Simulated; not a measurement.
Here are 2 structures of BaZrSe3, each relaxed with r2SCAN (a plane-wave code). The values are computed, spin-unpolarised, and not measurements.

- database P1 (5 atoms): space group P1 (No. 1), triclinic; a = 5.237 Å, b = 5.277 Å, c = 5.281 Å, α = 89.6°, β = 90.0°, γ = 90.0° in the conventional setting, 29.19 Å³ an atom. Ba has 12 Se at 3.48–4.01 Å; Zr has 6 Se at 2.55–2.75 Å; Se has 2 Zr at 2.55–2.74 Å and 4 Ba at 3.59–3.85 Å; Se has 2 Zr at 2.62–2.64 Å and 4 Ba at 3.48–4.01 Å; Se has 2 Zr at 2.55–2.75 Å and 4 Ba at 3.61–3.83 Å.
- database Pnma (20 atoms): the symmetry is Pnma (No. 62, orthorhombic); a = 9.163 Å, b = 4.055 Å, c = 15.029 Å in the conventional setting, 27.92 Å³ an atom. Ba has 9 Se at 3.32–3.93 Å; Zr has 6 Se at 2.58–2.78 Å; Se has 2 Zr at 2.72 Å and 3 Ba at 3.39–3.46 Å; Se has 3 Zr at 2.74–2.78 Å and 2 Ba at 3.40–3.93 Å; Se has 1 Zr at 2.58 Å and 4 Ba at 3.32 Å.

(1) Which is lowest in energy with r2SCAN, and by how much?

(2) Does the order change among the functionals that relaxed these cells?

(3) What gaps does HSE06 give on these cells?

(4) What gaps does PBE give on these cells?

Results:

(1) Among these cells the lowest with r2SCAN is database Pnma (20 atoms), 85 meV an atom below the next, database P1 (5 atoms). Other structures, not computed here, could lie lower.

(2) Not for the lowest cell. PBE agrees on the lowest cell. PBE: database P1 (5 atoms) 79, database Pnma (20 atoms) 0 meV an atom.

(3) database P1 (5 atoms): 0.86 i (R → Γ); database Pnma (20 atoms): 1.01 d (Γ) (eV; d direct, i indirect).

(4) database P1 (5 atoms): 0.27 i (R → Γ); database Pnma (20 atoms): 0.37 d (Γ) (eV; d direct, i indirect).

The runs are scalar-relativistic, without spin-orbit coupling.

The meshes of the hybrids are coarse, so their gaps aren't converged to the digits shown.

Time and hardware: 12 timed runs behind this (inputs of 5 to 20 atoms) needed 15 s to 4.9 min of wall time each (median 58 s), on 2 to 4 threads of AMD EPYC 7R13 (Zen 3) or Arm Neoverse V2, plus one NVIDIA H100 GPU for 6 of the runs. For example: PBE band structure (2 runs), 15 to 28 s each on 2 to 4 threads, plus one NVIDIA H100 GPU for one of the runs; HSE06 single point (2 runs), 3.2 to 4.9 min each on 2 to 4 threads, plus one NVIDIA H100 GPU for one of the runs. Each time covers all that its run computed. The hosts were shared with other jobs. The program was a development build.
